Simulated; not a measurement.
Runs of the program on CuO. The typed cell holds 4 atoms: a = 2.880 Å, b = 2.880 Å, c = 5.176 Å, α = 89.81°, β = 89.81°, γ = 89.22°. The cell comes from a database or a generator and needn't be the stable form of this composition.

```tsv
level	cutoff (eV)	gap on the mesh (eV)	pressure (GPa)	relaxed volume (Å³/atom)
LDA	420	none	0.0	10.27
revPBE	420	none	0.0	11.49
r2SCAN	500	none	0.0	10.73
RPBE	420	none	0.0	(a)
BLYP	420	none	0.0	(b)
```

Alike in all rows: task relaxation of cell and atoms; potentials or basis built-in PAW; no spin polarisation; cell relaxed; k mesh 9 × 9 × 5; smearing fermi-dirac 0.05 eV.

Q: Estimate the missing entries.

A: (a) 11.61; (b) 11.65.

Caveats: the plane-wave basis is chosen anew once the cell has moved, so the energies of steps on either side of that aren't comparable; the run has no spin polarisation; semilocal functionals often make such compounds metallic where correlation or magnetic order opens a gap, which also shifts bond lengths; the PAW data sets come from PBE, with cores solved anew for the run's functional, which leaves a small shift of forces and pressure.

A gap of «none» marks a metal or a gap under the smearing width.

Runs at the PBE level aren't shown here.

Wall time of the runs with 4 atoms in the input: LDA cell relaxation, 55 s; revPBE cell relaxation, 64 s; RPBE cell relaxation, 65 s; BLYP cell relaxation, 81 s; r2SCAN cell relaxation, 1.7 min. They ran on 2 threads of Arm Neoverse V1. The times give a sense of scale, and aren't a controlled comparison. The hosts were shared, so the times are rough. The program was a development build.
